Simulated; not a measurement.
Space group P2_13 (No. 198). a = 4.905 Å, b = 4.905 Å, c = 4.905 Å, α = 90.00°, β = 90.00°, γ = 90.00°
| atom | site | symmetry | x | y | z |
| --- | --- | --- | --- | --- | --- |
| Al | 4a | .3. | 0.8444 | 0.8444 | 0.8444 |
| Pd | 4a | .3. | 0.1477 | 0.1477 | 0.1477 |

Equation of state of this AlPd structure (not necessarily the ground state), with shape and atoms relaxed at each volume where symmetry leaves them free. It has no gap at any of these volumes. Theory: DFT PBE, scalar-relativistic, plane waves, PAW.

Settings: cutoff 420 eV, Γ-centred mesh 8×8×8 on the computed 8-atom cell, Gaussian smearing of 0.10 eV; no spin polarisation.

```json
{"V (Å³/atom)": "12.983", "E − E(largest V) (meV/atom)": "68.84", "P (GPa)": "25.86"}
{"V (Å³/atom)": "13.426", "E − E(largest V) (meV/atom)": "9.17", "P (GPa)": "17.63"}
{"V (Å³/atom)": "13.869", "E − E(largest V) (meV/atom)": "-29.62", "P (GPa)": "10.68"}
{"V (Å³/atom)": "14.311", "E − E(largest V) (meV/atom)": "-50.80", "P (GPa)": "4.87"}
{"V (Å³/atom)": "14.754", "E − E(largest V) (meV/atom)": "-57.24", "P (GPa)": "-0.04"}
{"V (Å³/atom)": "15.196", "E − E(largest V) (meV/atom)": "-51.28", "P (GPa)": "-4.14"}
{"V (Å³/atom)": "15.639", "E − E(largest V) (meV/atom)": "-34.95", "P (GPa)": "-7.56"}
{"V (Å³/atom)": "16.229", "E − E(largest V) (meV/atom)": "0.00", "P (GPa)": "-11.23"}
```

Fit a third-order Birch–Murnaghan equation to E(V).

V0 = 14.75 Å³/atom, B0 = 149 GPa, B0' = 4.8.

Cost: 8 runs of about 7.9 core-minutes in all, on Arm Neoverse V2 (shared hosts).